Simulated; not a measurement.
Runs of the program on EuAl4. It takes space group I4/mmm (No. 139, tetragonal). The conventional cell has a = 4.336 Å, b = 4.336 Å, c = 11.192 Å, α = 90.00°, β = 90.00°, γ = 90.00°. Eu (site symmetry 4/mmm) is surrounded by 16 Al at 3.32 to 3.54 Å. Al (site symmetry 4mm) has 5 Al at 2.56 to 2.65 Å as nearest neighbours. Al (site symmetry -4m2) has 4 Al at 2.65 Å as nearest neighbours. The cell is a database's computed one.

| spin | fixed moment (μB) | pressure (GPa) | moment (μB) | largest force (eV/Å) |
| --- | --- | --- | --- | --- |
| collinear, ferromagnetic start | 3.5 | 1.9 | 3.50 | 0.21 |
| collinear, ferromagnetic start | 1.8 | (c) | 1.80 | 0.35 |
| collinear, ferromagnetic start | 7.0 | 0.3 | 7.00 | (d) |
| collinear, ferromagnetic start | 5.2 | (b) | 5.20 | 0.15 |
| collinear, ferromagnetic start | 14.0 | 10.4 | 14.00 | 0.63 |
| collinear, ferromagnetic start | 8.8 | 1.7 | 8.80 | 0.13 |
| collinear, ferromagnetic start | 10.5 | 4.0 | 10.50 | 0.19 |
| collinear, program default start | 0.0 | (a) | 0.00 | 0.26 |

Alike in all rows: task single point; level PBE; potentials or basis built-in PAW; cell as given; k mesh 7 × 7 × 7; cutoff (eV) 420; smearing fermi-dirac 0.05 eV.

Task: Estimate the missing entries.

Result: (a) -2.2; (b) 0.7; (c) 3.6; (d) 0.08.

Caveats: the total moment is fixed, so each spin has its own Fermi level; the thresholds are loose for stress.

Timing: 8 timed runs behind this (PBE single point; inputs of 5 atoms) took 8.2 to 24 s of wall time each (median 11 s), on 2 threads of Arm Neoverse V1. Launch command: `dft run input.yaml --threads 2 --pin off --max-ram 5632MiB --backend cpu --events-out ev --progress --plain --runs-dir out`. The hosts were shared with other jobs. The program was a development build.
